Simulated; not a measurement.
# Ag3Sn: a relaxation

Aim: relax the cell and atoms of Ag3Sn.

Computed with an electronic-structure code (DFT PBE, scalar-relativistic, plane waves, PAW, unless a step's input says otherwise).

1 further run of the same task is left out (set aside as unsound or not needed).

## (1) Starting point

Symmetry: Pmmn, No. 59, orthorhombic system. The conventional cell has a = 4.780 Å, b = 5.968 Å, c = 5.184 Å, α = 90.00°, β = 90.00°, γ = 90.00°. Around Ag (site symmetry m) lie 8 Ag at 2.93 to 3.03 Å and 4 Sn at 2.95 to 3.02 Å. Ag (site symmetry mm2) has 8 Ag at 2.94 to 3.03 Å and 4 Sn at 2.97 to 2.98 Å as nearest neighbours. Sn (site symmetry mm2) has 12 Ag at 2.95 to 3.02 Å as nearest neighbours.

Structure file:

```xyz
8
Lattice="4.7802 0.0000 0.0000 0.0000 5.9680 0.0000 0.0000 0.0000 5.1843" Properties=species:S:1:pos:R:3 pbc="T T T"
Ag    0.0000    4.4760    1.7466
Ag    0.0000    1.4920    1.7466
Ag    2.3901    1.4920    3.4377
Ag    2.3901    4.4760    3.4377
Ag    2.3901    0.0000    0.8933
Ag    0.0000    2.9840    4.2910
Sn    0.0000    0.0000    4.3097
Sn    2.3901    2.9840    0.8746
```

The structure comes from the Crystallography Open Database.

## (2) Probe: one point at the start

Contents of input.yaml:

```yaml
crystal:
  lattice:
    - [4.7802, 0.0, 0.0]
    - [0.0, 5.968, 0.0]
    - [0.0, 0.0, 5.1843]
  atoms:
    - { symbol: Ag, position: [0.0, 0.75, 0.3369] }
    - { symbol: Ag, position: [0.0, 0.25, 0.3369] }
    - { symbol: Ag, position: [0.5, 0.25, 0.6631] }
    - { symbol: Ag, position: [0.5, 0.75, 0.6631] }
    - { symbol: Ag, position: [0.5, 0.0, 0.1723] }
    - { symbol: Ag, position: [0.0, 0.5, 0.8277] }
    - { symbol: Sn, position: [0.0, 0.0, 0.8313] }
    - { symbol: Sn, position: [0.5, 0.5, 0.1687] }
basis:
  ecutwfc: 420
kpoints:
  mp_grid: { grid: [4, 4, 4] }
hamiltonian:
  xc: pbe
scf:
  occupations: { method: gaussian, width: 0.1 }
output:
  forces: true
  stress: true
  eigenvalues: true
```

Command:

```bash
> dft run input.yaml --threads 2 --pin off --max-ram 5120MiB --backend cpu --events-out ev --progress --plain --runs-dir out
```

Log, shortened:

```text
[...]
SCF converged after 7 iterations
Free energy (F): -57591.815252 eV
[...]
E sigma→0 (E₀):  -57591.809256 eV
Entropy (-TS):   -0.011993 eV (-1.499 meV/atom)
Fermi energy:    16.351335 eV
[...]
--- Forces (eV/Å), atoms counted from 1 ---
  atom   1  Ag     0.00000000     0.00354771     0.00678034
  atom   2  Ag     0.00000000    -0.00354771     0.00678034
  atom   3  Ag    -0.00000000     0.00354771    -0.00678034
  atom   4  Ag     0.00000000    -0.00354771    -0.00678034
  atom   5  Ag    -0.00000000    -0.00000000     0.01790364
  atom   6  Ag     0.00000000     0.00000000    -0.01790364
  atom   7  Sn    -0.00000000     0.00000000     0.03270602
  atom   8  Sn     0.00000000    -0.00000000    -0.03270602
[...]
--- Stress (GPa, compression-positive) ---
        3.314619       0.000000      -0.000000
        0.000000       5.190350      -0.000000
       -0.000000      -0.000000       4.237340
  P = ⅓ Tr σ = 4.2474 GPa (42.474 kbar)
--- Band table (eV; the first three rows and the last of 27) ---
[...]
```

It took 23 s on 2 threads of Intel Xeon at 2.50GHz (Skylake/Cascade Lake), shared host; peak memory 0.6 GiB.

The probe gives pressure 4.2 GPa, largest force 0.03 eV/Å, gap on this mesh none (metal). By this gap the next run takes a mesh of 8×6×8.

(Continued in part 2 of 2.)
